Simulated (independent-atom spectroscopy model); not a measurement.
# Sn₂OF₂: X-ray fluorescence

Material: Sn₂OF₂, density 5.129 g/cm³ (from a cell in the Crystallography Open Database). Simulated primary fluorescence of a thick homogeneous sample (Sherman equation, xraylib cascade cross sections); no secondary enhancement or detector response. Only a fixed set of main lines is modelled (Kα, Kβ; from Sc Lℓ, Lη, Lα, Lβ1-4,6,15, Lγ1-3; from Gd Mα and Mβ, which are rough), and Siegbahn partners within 80 eV are merged at their weighted mean. Lines under 1 keV or 0.3 % are left out.

Conditions: 12 keV photons, incidence 45°, take-off 45° from the surface.

```tsv
energy (keV)	assignment	relative intensity	depth (μm)
3.045	Sn Lℓ	2.9	2.3
3.272	Sn Lη	1.3	2.7
3.443	Sn Lα1,2	100.0	3.0
3.663	Sn Lβ1	55.8	3.4
3.734	Sn Lβ3,4	35.8	3.6
3.792	Sn Lβ6	0.93	3.7
3.905	Sn Lβ2,15	15.4	3.9
4.132	Sn Lγ1	3.4	1.7
4.376	Sn Lγ2,3	3.0	1.5
```

The depth is the 1/e sampling depth of each line in this geometry.

No peak is listed for O, F: its lines are not excited, lie outside the range or fall under the cut.
